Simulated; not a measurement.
Runs of the program on LuBi. The structure is cubic, space group Fm-3m (No. 225). The conventional cell has a = 6.204 Å, b = 6.204 Å, c = 6.204 Å, α = 90.00°, β = 90.00°, γ = 90.00°. Bi (site symmetry m-3m) has 6 Lu at 3.10 Å as nearest neighbours. Around Lu (site symmetry m-3m) lie 6 Bi at 3.10 Å. The cell comes from a database or a generator and needn't be the stable form of this composition.

```tsv
task	level	potentials or basis	spin	k mesh	cutoff (eV)	basis error allowed	pressure (GPa)	V0 of scaled cells (Å³/atom)	B0 (GPa)
band structure	LDA	all-electron LAPW, scalar-relativistic	off	8 × 8 × 8	216	0.001 eV/atom	-3.9	-	-
band structure	PBEsol	all-electron LAPW, scalar-relativistic	off	8 × 8 × 8	216	0.001 eV/atom	-1.9	-	-
equation of state	PBEsol	all-electron LAPW, scalar-relativistic	off	8 × 8 × 8	-	0.0005 eV/atom	-	28.86	61
band structure	PBEsol	all-electron LAPW, inner shells corrected to Dirac's equation	off	8 × 8 × 8	216	0.001 eV/atom	-1.9	-	-
band structure	PBEsol	all-electron LAPW, scalar-relativistic	off	6 × 6 × 6	216	0.001 eV/atom	-1.9	-	-
band structure	PBEsol	all-electron PAW datasets made for the crystal	off	8 × 8 × 8	340	-	-1.9	-	-
band structure	PBEsol	all-electron LAPW, relativistic spinors	SOC, no magnetisation	6 × 6 × 6	216	0.001 eV/atom	-2.4	-	-
equation of state	r2SCAN	all-electron LAPW, scalar-relativistic	off	8 × 8 × 8	-	0.001 eV/atom	-	(a)	(b)
```

Alike in all rows: cell as given; smearing fermi-dirac 0.05 eV.

Question: Fill in the values left out.

Answer: (a) 29.81; (b) 60.

Caveats: the k mesh is thin for a metal, which can move the energy by tens of meV per atom (some runs).

Not every run made on this cell is shown here.

Wall times with 2 atoms in the input: PBEsol band structure (4 runs), 12 to 21 s each; LDA band structure, 26 s; r2SCAN equation of state, 86 s; PBEsol equation of state, 2 min; PBEsol band structure with spin-orbit coupling, 2.9 min. They ran on one thread of various AMD EPYC, Arm Neoverse and Intel Xeon processors. The times give a sense of scale, and aren't a controlled comparison. The hosts were shared, and the program was a development build.
